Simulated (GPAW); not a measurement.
# YTe (P-6m2) in GPAW: convergence with smearing function

Aim: find how far smearing function must go before the results for YTe settle, at r2SCAN. This setting moves, with any that are tied to it; all else stays.

Program: GPAW 26.7.0. These are calculated values, not measurements. Logs are shortened: lines on timing, memory, paths and dates and some standing lists are left out, and cuts for length are marked. The log counts tension as positive stress, the text compression.

### 1 The structure

The structure is hexagonal, space group P-6m2 (No. 187). The conventional cell has a = 4.109 Å, b = 4.109 Å, c = 4.062 Å, α = 90.00°, β = 90.00°, γ = 120.00°. Te (site symmetry -6m2) is surrounded by 6 Y at 3.12 Å. Around Y (site symmetry -6m2) lie 6 Te at 3.12 Å.

The cell comes from a database or a generator and needn't be the stable form of this composition.

### 2 With smearing function fermi-dirac

run.py

```python
from ase import Atoms
from ase.dft.bandgap import bandgap
from ase.io import write
from ase.units import GPa
from gpaw import GPAW, PW

atoms = Atoms(['Te', 'Y'],
              cell=[[4.1090938522, 0.0, 0.0],
                    [-2.0545469261, 3.5585796626, 0.0],
                    [0.0, 0.0, 4.06166601]],
              scaled_positions=[[0.3333333333, 0.6666666667, 0.5],
                                [0.0, 0.0, 0.0]],
              pbc=True)

calc = GPAW(mode=PW(600),
            xc='MGGA_X_R2SCAN+MGGA_C_R2SCAN',
            kpts={'size': (6, 6, 5), 'gamma': True},
            occupations={'name': 'fermi-dirac', 'width': 0.1},
            nbands=19,
            convergence={'density': 1e-05, 'energy': 1e-05},
            maxiter=100,
            txt='gpaw.txt')
atoms.calc = calc
energy = atoms.get_potential_energy()
forces = atoms.get_forces()
stress = atoms.get_stress()
calc.write('gs.gpw')
write('result.traj', atoms)
print(f'Energy: {energy:.6f} eV')
print('Forces (eV/A):')
print(forces.round(4))
print('Stress (GPa):', (stress / GPa).round(3))
print('Fermi level:', round(calc.get_fermi_level(), 4), 'eV')
print(f'Gap: {bandgap(calc)[0]:.4f} eV, direct: {bandgap(calc, direct=True)[0]:.4f} eV')
```

Potentials or basis: GPAW PAW data sets (gpaw-data 1.2.1), pw.

The run is started by

```bash
$ OMP_NUM_THREADS=1 python run.py
```

gpaw.txt:

```text
__  _  _
 | _ |_)|_||  |
 |__||  | ||/\| - 26.7.0

Input parameters:
  mode=PW(ecut=600.0),
  convergence={'density': 1e-05, 'energy': 1e-05},
  kpts=MonkhorstPack(size=(6, 6, 5), gamma=True),
  maxiter=100,
  nbands=19,
  occupations=Occupations(name='fermi-dirac', width=0.1),
  xc=XC(name='MGGA_X_R2SCAN+MGGA_C_R2SCAN')

Diagonalizing LCAO Hamiltonian
Converting LCAO to pw mode

         Te

       Y

Atoms  # Å, Bohr magnetons
|   | symbol |         x |        y |        z |    initial magnetic moments |
|---|--------|-----------|----------|----------|-----------------------------|
| 0 |     Te | -0.000000 | 2.372386 | 2.030833 | ( 0.0000,  0.0000,  0.0000) |
| 1 |      Y |  0.000000 | 0.000000 | 0.000000 | ( 0.0000,  0.0000,  0.0000) |

Unit cell  # Å
| periodic |         x |        y |        z |  lengths |     angles |
|----------|-----------|----------|----------|----------|------------|
|      yes |  4.109094 | 0.000000 | 0.000000 | 4.109094 |  90.000000 |
|      yes | -2.054547 | 3.558580 | 0.000000 | 4.109094 |  90.000000 |
|      yes |  0.000000 | 0.000000 | 4.061666 | 4.061666 | 120.000000 |

Number of symmetries: 12
Symmetry operations  # r_c * U_cc + t_c -> r_c
|    | kind |            matrix            |
|----|------|------------------------------|
|  0 |  σ   |  1, 1, 0,  0,-1, 0,  0, 0, 1 |
|  1 |  C2  |  1, 1, 0,  0,-1, 0,  0, 0,-1 |
|  2 |  E   |  1, 0, 0,  0, 1, 0,  0, 0, 1 |
|  3 |  σ   |  1, 0, 0,  0, 1, 0,  0, 0,-1 |
|  4 |  C3  |  0, 1, 0, -1,-1, 0,  0, 0, 1 |
|  5 |  S3  |  0, 1, 0, -1,-1, 0,  0, 0,-1 |
|  6 |  σ   |  0,-1, 0, -1, 0, 0,  0, 0, 1 |
|  7 |  C2  |  0,-1, 0, -1, 0, 0,  0, 0,-1 |
|  8 |  σ   | -1, 0, 0,  1, 1, 0,  0, 0, 1 |
|  9 |  C2  | -1, 0, 0,  1, 1, 0,  0, 0,-1 |
| 10 |  C3  | -1,-1, 0,  1, 0, 0,  0, 0, 1 |
| 11 |  S3  | -1,-1, 0,  1, 0, 0,  0, 0,-1 |

BZ-sampling:
  Number of BZ points: 180
  Number of IBZ points: 21

  Monkhorst-Pack size: [6, 6, 5]
  Monkhorst-Pack shift: [0.08333333333333333, 0.08333333333333333, 0.0]

K-points  # in reciprocal-cell coordinates
|     |                                coordinates |     weight |
|-----|--------------------------------------------|------------|
|   0 | (  0.00000000,   0.00000000,   0.00000000) | 0.00555556 |
|   1 | (  0.00000000,   0.00000000,   0.20000000) | 0.01111111 |
|   2 | (  0.00000000,   0.00000000,   0.40000000) | 0.01111111 |
|   3 | (  0.16666667,   0.00000000,   0.00000000) | 0.03333333 |
|   4 | (  0.16666667,   0.00000000,   0.20000000) | 0.06666667 |
|   5 | (  0.16666667,   0.00000000,   0.40000000) | 0.06666667 |
|   6 | (  0.33333333,  -0.16666667,   0.00000000) | 0.03333333 |
|   7 | (  0.33333333,  -0.16666667,   0.20000000) | 0.06666667 |
|   8 | (  0.33333333,  -0.16666667,   0.40000000) | 0.06666667 |
|   9 | (  0.33333333,   0.00000000,   0.00000000) | 0.03333333 |
| ... |                                            |            |
|  20 | (  0.50000000,   0.50000000,   0.40000000) | 0.03333333 |

Plane wave coefficients: 2003
Cutoff: 600.0 eV

Spin-components: 1 (collinear spins)
Bands:           19
Projectors:      11
Spin-degeneracy: 2
Datatype:        complex128

Parallelization:
  kpt:    1
  domain: 1
  band:   1

Density:
  Valence electrons: 17.0
  Components: 1
  Grid points: [24 24 24]
  Charge: 0.0  # |e|

Potential:
  Grid points: [24 24 24]

species:
  Te:
    name:    Tellurium
    Z:       52.0
    valence: 6
    core:    46
    charge:  0.0  # [|e|]
    compensation charges:
      type: gauss
      rc: 0.36  # [Å]
      lmax: 2
    cutoffs:
      filter: 2.09  # [Å]
      core: 3.17  # [Å]
    projectors
    | kind |    occ | energy [eV] | rcut [Å] |
    |------|--------|-------------|----------|
    |   5s |  2.000 |     -15.089 |    1.180 |
    |   5p |  4.000 |      -5.955 |    1.196 |
    |    s |        |      12.123 |    1.180 |
    |    p |        |      21.256 |    1.196 |
    |    d |        |       0.000 |    1.238 |

    Using partial waves for Te as LCAO basis

  Y:
    name:    Yttrium
    Z:       39.0
    valence: 11
    core:    28
    charge:  0.0  # [|e|]
    compensation charges:
      type: gauss
      rc: 0.40  # [Å]
      lmax: 2
    cutoffs:
      filter: 2.39  # [Å]
      core: 1.70  # [Å]
    projectors
    | kind |    occ | energy [eV] | rcut [Å] |
    |------|--------|-------------|----------|
    |   4s |  2.000 |     -47.973 |    1.328 |
    |   5s |  2.000 |      -4.101 |    1.328 |
    |   4p |  6.000 |     -27.921 |    1.318 |
    |   5p |  0.000 |      -1.441 |    1.318 |
    |   4d |  1.000 |      -2.517 |    1.286 |
    |    d |        |      24.695 |    1.286 |

    Using partial waves for Y as LCAO basis

Reference energy: -276882.067366  # eV

eigensolver:
  PPCG
  Converge bands: occupied
  niter=2

density mixing:
  MSR1-Mixer
  Pratt-step length: 0.05
  Maximum mixing coefficient: 0.75
  Old densities: 10
  SVD Regularization: 0.005
  Good broyden scale: 1.0
  Trust region scale: 1.0
  Backstep threshold: 4.0
  History deletion threshold: 6.0
  Fourier metric: weight=20.0, sigma=0.015

occupation numbers:
  Fermi-Dirac:
    width: 0.1000  # eV

poisson solver:
  ecut: 4800.0  # eV

xc functional:
  name: MGGA_X_R2SCAN+MGGA_C_R2SCAN with 2 nearest neighbor stencil

convergence criteria:
- Maximum integral of absolute [dens]ity change: 1e-05 electrons / valence electron
- Maximum [total energy] change in last 3 cyles: 1e-05 eV / valence electron
- Maximum integral of absolute [eigenst]ate change: 4e-08 eV^2 / valence electron
maximum number of iterations: 100

SCF iterations
|iter     | |      energy | eigst |  dens |
|---------|-|-------------|-------|-------|
|iter:   1| |  -41.132458 | -0.22 |       |
|iter:   2| |  -37.185529 | -1.47 | -1.41 |
|iter:   3| |-54413.434949 | +4.16 | -1.33 |
|iter:   4| |  -23.077573 | +1.58 | +1.28 |
|iter:   5| |  -36.965139 | +0.66 | -0.53 |
|iter:   6| |  -37.202436 | -0.98 | -1.64 |
|iter:   7| |  -37.201745 | -2.82 | -1.77 |
|iter:   8| |  -37.194223 | -3.44 | -1.84 |
|iter:   9| |  -37.195697 | -4.34 | -2.41 |
|iter:  10| |  -37.194909 | -4.82 | -2.44 |
|iter:  11| |  -37.194758 | -5.53 | -2.78 |
|iter:  12| |  -37.194703 | -6.13 | -3.04 |
|iter:  13| |  -37.194681c| -6.18 | -3.34 |
|iter:  14| |  -37.194682c| -7.60c| -4.17 |
|iter:  15| |  -37.194681c| -7.92c| -4.53 |
|iter:  16| |  -37.194681c| -8.71c| -5.54c|

Converged in 16 steps
Energy contributions relative to reference atoms: (reference = -276882.067366)

Energy contributions:
  Kinetic:           3.272284
  Coulomb:          -2.630069
  Zero:             -0.314237
  External:          0.000000
  Xc:              -37.484920
  Entropy:          -0.075477
  Spinorbit:         0.000000
  ----------------------------
  Free energy:     -37.232420
  Extrapolated:    -37.194681

dipole moment: (-9.778641, -12.090446, -15.182667)  # |e|*Ang

Fermi level: 7.799
Eigenvalues  # (at kpt = [0.000, 0.000, 0.000])
| band index |      eig [eV] | occ [0-2] |
|------------|---------------|-----------|
|          0 |       -37.214 |     2.000 |
|          1 |       -16.534 |     2.000 |
|          2 |       -16.512 |     2.000 |
|          3 |       -16.512 |     2.000 |
|          4 |        -5.317 |     2.000 |
|          5 |         5.341 |     2.000 |
[... 9 lines left out ...]
|         15 |        14.909 |     0.000 |
|         16 |        14.909 |     0.000 |
|        ... |               |           |
|         18 |        18.772 |     0.000 |

No gap
No difference between direct/indirect transitions

Forces  # eV/Ang
|       x |       y |       z |
|---------|---------|---------|
| 0.00000 | 0.00000 | 0.00000 |  # Te   0
| 0.00000 | 0.00000 | 0.00000 |  # Y    1

Stress tensor  # eV/Ang^3
|        x |        y |        z |
|----------|----------|----------|
| 0.000383 | 0.000000 | 0.000000 |
| 0.000000 | 0.000383 | 0.000000 |
| 0.000000 | 0.000000 | 0.003621 |

# Writing to gs.gpw (mode='')
```

Wall time 34 s (1 thread of Intel Xeon 6975P-C (Granite Rapids), shared host); peak memory 0.3 GiB.

What came out:

```
Free energy            : -37.2324 eV
Pressure               : -0.2 GPa
Band gap on the k mesh : none (metal or under the smearing width)
```

### 3 With smearing function gaussian

run.py, as its differences from that of step 2:

```diff
@@ -17,3 +17,3 @@
             kpts={'size': (6, 6, 5), 'gamma': True},
-            occupations={'name': 'fermi-dirac', 'width': 0.1},
+            occupations={'name': 'methfessel-paxton', 'order': 0, 'width': 0.1},
             nbands=19,
```

Potentials or basis: GPAW PAW data sets (gpaw-data 1.2.1), pw.

The run is started by

```bash
$ OMP_NUM_THREADS=1 python run.py
```

Run time: 33 s. Hardware: 1 thread of Intel Xeon 6975P-C (Granite Rapids), shared host; peak memory 0.3 GiB.

The run converged. Its results:

```
Free energy            : -37.1995 eV
Pressure               : -0.2 GPa
Band gap on the k mesh : none (metal or under the smearing width)
```

### 4 With smearing function marzari-vanderbilt

run.py, as its differences from that of step 3:

```diff
@@ -17,3 +17,3 @@
             kpts={'size': (6, 6, 5), 'gamma': True},
-            occupations={'name': 'methfessel-paxton', 'order': 0, 'width': 0.1},
+            occupations={'name': 'marzari-vanderbilt', 'width': 0.1},
             nbands=19,
```

The run is started by

```bash
$ OMP_NUM_THREADS=1 python run.py
```

Wall time 34 s (1 thread of Intel Xeon 6975P-C (Granite Rapids), shared host); peak memory 0.3 GiB.

The run converged. Its results:

* Free energy: -37.1933 eV
* Pressure: -0.2 GPa
* Band gap on the k mesh: none (metal or under the smearing width)

### 5 With smearing function methfessel-paxton

run.py, as its differences from that of step 4:

```diff
@@ -17,3 +17,3 @@
             kpts={'size': (6, 6, 5), 'gamma': True},
-            occupations={'name': 'marzari-vanderbilt', 'width': 0.1},
+            occupations={'name': 'methfessel-paxton', 'width': 0.1, 'order': 1},
             nbands=19,
```

The run is started by

```bash
$ OMP_NUM_THREADS=1 python run.py
```

It took 34 s on 1 thread of Intel Xeon 6975P-C (Granite Rapids), shared host; peak memory 0.3 GiB.

It converged, with:

```yaml
Free_energy: -37.1946 eV
Pressure: -0.2 GPa
Band_gap_on_the_k_mesh: none (metal or under the smearing width)
```

### 6 With smearing function tetrahedron-method

run.py, as its differences from that of step 5:

```diff
@@ -17,3 +17,3 @@
             kpts={'size': (6, 6, 5), 'gamma': True},
-            occupations={'name': 'methfessel-paxton', 'width': 0.1, 'order': 1},
+            occupations={'name': 'tetrahedron-method'},
             nbands=19,
```

Potentials or basis: GPAW PAW data sets (gpaw-data 1.2.1), pw.

The run is started by

```bash
$ OMP_NUM_THREADS=1 python run.py
```

It took 32 s on 1 thread of Intel Xeon 6975P-C (Granite Rapids), shared host; peak memory 0.3 GiB.

Results (log left out):

```yaml
Free_energy: -37.1300 eV
Pressure: -0.2 GPa
Band_gap_on_the_k_mesh: none (metal or under the smearing width)
```

### 7 With smearing function improved-tetrahedron-method

run.py, as its differences from that of step 6:

```diff
@@ -17,3 +17,3 @@
             kpts={'size': (6, 6, 5), 'gamma': True},
-            occupations={'name': 'tetrahedron-method'},
+            occupations={'name': 'improved-tetrahedron-method'},
             nbands=19,
```

The run is started by

```bash
$ OMP_NUM_THREADS=1 python run.py
```

Wall time 31 s (1 thread of Intel Xeon 6975P-C (Granite Rapids), shared host); peak memory 0.3 GiB.

The run converged. Its results:

| Item | Value |
| --- | --- |
| Free energy | -37.1969 eV |
| Pressure | -0.4 GPa |
| Band gap on the k mesh | none (metal or under the smearing width) |

### 8 With smearing function fixed

run.py, as its differences from that of step 7:

```diff
@@ -17,3 +17,3 @@
             kpts={'size': (6, 6, 5), 'gamma': True},
-            occupations={'name': 'improved-tetrahedron-method'},
+            occupations={'width': 0.0},
             nbands=19,
```

The run is started by

```bash
$ OMP_NUM_THREADS=1 python run.py
```

Run time: 32 s. Hardware: 1 thread of Intel Xeon 6975P-C (Granite Rapids), shared host; peak memory 0.3 GiB.

The run converged. Its results:

```yaml
Free_energy: -37.1936 eV
Pressure: -0.2 GPa
Band_gap_on_the_k_mesh: none (metal or under the smearing width)
```

### 9 Result

```
          smearing function  energy less the tightest run, at zero smearing (meV/atom)  pressure (GPa)  SCF cycles  CPU time (s)  peak memory (GiB)
                fermi-dirac                                                      -0.53           -0.23          16            34                0.3
                   gaussian                                                      -0.58           -0.24          16            33                0.3
         marzari-vanderbilt                                                       0.18           -0.25          16            34                0.3
          methfessel-paxton                                                      -1.04           -0.23          16            34                0.3
         tetrahedron-method                                                      31.81           -0.17          16            32                0.3
improved-tetrahedron-method                                                      -1.65           -0.36          16            31                0.3
                      fixed                                                       0.00           -0.24          16            32                0.3
```

Not settled before the last step: the energy (to 1 meV/atom), the pressure (to 0.1 GPa). Narrower smearing needs a denser k mesh, so at a fixed mesh the narrowest width isn't the most accurate. The tightest run that finished is the yardstick and may itself not be fully converged.

Caveats: the PAW data sets were made with another functional, which shifts forces and pressure a little.
